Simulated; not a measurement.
Here is a calculation.

Contents of input.yaml:

```yaml
crystal:
  lattice:
    - [3.18, 0.0, 0.0]
    - [0.0, 3.18, 0.0]
    - [0.0, 0.0, 3.18]
  atoms:
    - { symbol: Pd, position: [0.0, 0.0, 0.0] }
    - { symbol: Ti, position: [0.5, 0.5, 0.5] }
hamiltonian:
  xc: pbesol
  pseudopotentials: { kind: paw }
kpoints:
  mp_grid: { grid: [8, 8, 8] }
  band_path:
    path:
      - [[0.0, 0.0, 0.0], [0.0, 0.5, 0.0], [0.5, 0.5, 0.0], [0.0, 0.0, 0.0], [0.5, 0.5, 0.5], [0.0, 0.5, 0.0]]
      - [[0.5, 0.5, 0.0], [0.5, 0.5, 0.5]]
    npoints: 14
scf:
  occupations: { method: fermi_dirac, width: 0.05 }
  n_extra_bands: 6
output:
  forces: true
  stress: true
  eigenvalues: true
  fatbands: false
```

Potentials or basis: built-in PAW.

Command:

```sh
$ dft run input.yaml --threads 2 --pin off --max-ram 5632MiB --backend cpu --events-out ev --progress --plain --runs-dir out
```

Estimate the pressure.

-6.8 GPa.

Estimate the band gap on the k mesh.

none (metal or under the smearing width).

Levels at the corners of the path, in eV from the Fermi level:
| point | band 12 | band 13 | band 14 | band 15 | band 16 | band 17 | band 18 | band 19 |
| --- | --- | --- | --- | --- | --- | --- | --- | --- |
| Γ | -2.96 | -2.96 | -2.96 | 0.48 | 0.48 | 2.15 | 2.15 | 2.15 |
| X | -3.27 | -3.27 | -2.57 | -0.82 | -0.53 | 0.39 | 0.39 | 1.55 |
| M | -3.89 | -1.88 | -0.70 | 0.48 | 0.48 | 0.90 | 2.19 | 2.19 |
| Γ | -2.96 | -2.96 | -2.96 | 0.48 | 0.48 | 2.15 | 2.15 | 2.15 |
| R | -1.84 | -1.84 | -1.65 | -1.65 | -1.65 | 2.34 | 2.34 | 6.71 |
| X | -3.27 | -3.27 | -2.57 | -0.82 | -0.53 | 0.39 | 0.39 | 1.55 |
| M | -3.89 | -1.88 | -0.70 | 0.48 | 0.48 | 0.90 | 2.19 | 2.19 |
| R | -1.84 | -1.84 | -1.65 | -1.65 | -1.65 | 2.34 | 2.34 | 6.71 |

Caveat: the PAW data sets come from PBE, with cores solved anew for the run's functional, which leaves a small shift of forces and pressure.

Cost: the PBEsol band structure behind this (2 atoms in its input) took 0.61 s of wall time on 2 threads of AMD EPYC 9R45 (Zen 5), with a peak memory of 0.35 GiB. The host was shared, and the program was a development build.
